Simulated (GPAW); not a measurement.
ZnS (Wurtzite-2H):

```
CELL_PARAMETERS angstrom
3.81100 0.00000 0.00000
-1.90550 3.30042 0.00000
0.00000 0.00000 6.23400
ATOMIC_POSITIONS crystal
Zn 0.66667 0.33333 0.50000
Zn 0.33333 0.66667 0.00000
S 0.66667 0.33333 0.88500
S 0.33333 0.66667 0.38500
```

```yaml
Program: GPAW 26.7.0
Task: relaxation of cell and atoms
Functional: PBE
Potentials_or_basis: GPAW PAW data sets (gpaw-data 1.2.1)
Cutoff: 600 eV
Basis: pw
k_mesh: 6 × 6 × 3
Occupations: fermi-dirac, width 0.05 eV
Spin: no spin polarisation
```

At the start: pressure 2.4 GPa; volume 19.60 Å³/atom.

Problem. Where does the relaxation end?

Solution. Over 6 steps the energy falls by 9.6 meV/atom and the volume is 20.21 Å³/atom (+3.1 %); space group P6_3mc (No. 186, to 0.05 Å).

The path:
```csv
step,energy change (eV),largest force (eV/Å),pressure (GPa),volume (Å³)
1,0.0000,0.3291,2.38,78.41
2,-0.0098,0.2785,2.08,78.66
3,-0.0361,0.0420,0.56,80.15
4,-0.0366,0.0290,0.52,80.19
5,-0.0384,0.0165,0.06,80.70
6,-0.0385,0.0138,-0.05,80.83
```

Final structure:
```
Zn S
1.0
     3.85193    0.00000    0.00000
    -1.92596    3.33586    0.00000
     0.00000    0.00000    6.29054
Zn S
2 2
Direct
  0.66667 0.33333 0.50470
  0.33333 0.66667 0.00470
  0.66667 0.33333 0.88031
  0.33333 0.66667 0.38031
```

Caveat: the real-space grid changes only in steps as the cell moves.

Run time: the PBE cell relaxation behind this (4 atoms in its input) took 95 s of wall time on one thread of Intel Xeon 6975P-C (Granite Rapids). The host was shared with other jobs, which can slow a run.
